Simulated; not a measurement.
Bulk crystal (Si$_{2}$W) after relaxation:

```xyz
3
Lattice="-1.6145 1.6145 3.9337 1.6145 -1.6145 3.9337 1.6145 1.6145 -3.9337" Properties=species:S:1:pos:R:3 pbc="T T T"
Si    0.0000    0.0000    2.6322
Si    0.0000    0.0000    5.2352
W     0.0000    0.0000    0.0000
```

Miller indices refer to the conventional cell of I4/mmm (No. 139), a = 3.229 Å, b = 3.229 Å, c = 7.867 Å, α = 90.00°, β = 90.00°, γ = 90.00°.

The (001) slab of 8 planes, 9.2 Å thick with 15 Å of vacuum as cut; outer planes Si (top) and Si (bottom).

Theory: DFT PBE, scalar-relativistic, plane waves, PAW. Settings: cutoff 420 eV, Γ-centred mesh 11×11×1 on the computed 8-atom cell, Gaussian smearing of 0.10 eV; no spin polarisation. A dipole correction removes the field between periodic images along c.

The slab isn't stoichiometric (Si3W), so its surface energy depends on the chemical potentials; it is given with the excess atoms taken from the elements' standard states. The work function is left out: read from the slab's Fermi level and from the bulk's it differs by over 0.3 eV, so the slab is too thin for it.

With the atoms at the bulk's places:

For the slab as cut, the surface energy in the limit rich in the excess atoms' elements is 2.40 J/m².

(1) What changes when all atoms relax?

Slabs this thin can still miss converged surface energies by a few hundredths of a J/m² and work functions by about a tenth of an eV. Other terminations of this plane can be more stable.

Spin-orbit coupling is left out, which matters for the bands of heavy elements.

Answers

(1) The energy falls by 0.023 J/m² a face, and the largest move is 0.07 Å.

For the relaxed slab, the surface energy in the limit rich in the excess atoms' elements is 2.38 J/m².

| plane (bottom to top) | atoms | spacing to next, bulk (Å) | relaxed (Å) | change (%) |
| --- | --- | --- | --- | --- |
| 1 | Si | 1.331 | 1.272 | -4.4 |
| 2 | Si | 1.302 | 1.352 | +3.9 |
| 3 | W | 1.302 | 1.311 | +0.7 |
| 4 | Si | 1.331 | 1.350 | +1.5 |
| 5 | Si | 1.302 | 1.311 | +0.7 |
| 6 | W | 1.302 | 1.352 | +3.9 |
| 7 | Si | 1.331 | 1.272 | -4.4 |
| 8 | Si |  |  |  |

The top two spacings change in opposite senses (-4.4 and +3.9 %).

Relaxation pairs up the outer two silicon planes: their spacing shrinks by 4.4 %, while the gap between the second plane and the tungsten below opens by 3.9 %. The spacings show that this comes mainly from the second silicon plane moving outward, with the outermost one staying almost in place. Cutting the crystal removes most of the outer silicon's tungsten neighbours, so it probably strengthens its remaining bonds to the silicon beneath, which in turn weakens that layer's bonding to tungsten.

The energy gain of 0.023 J/m² a face is tiny beside the surface energy of 2.38 J/m², so these shifts recover little of the cost of the broken Si–W and Si–Si bonds. The response doesn't die away steadily inward, as the central Si–Si spacing is still expanded by 1.5 %. Because this termination carries excess silicon, its surface energy rises as conditions become poorer in silicon. Lateral silicon dimerisation, which would need a larger surface cell, isn't tested.

Wall-clock times, where recorded: PBE single point (2 runs, 3 to 8 atoms), 1.7 to 4.8 s each; PBE relaxation (8 atoms), 17 s; PBE cell relaxation (3 atoms), 18 s. They ran on 2 threads of AMD EPYC 9R45 (Zen 5). Launch command: `dft run input.yaml --threads 2 --pin off --max-ram 4096MiB --backend cpu --events-out ev --progress --plain --runs-dir out`. This isn't a like-for-like benchmark. The hosts were shared with other jobs. The program was a development build.
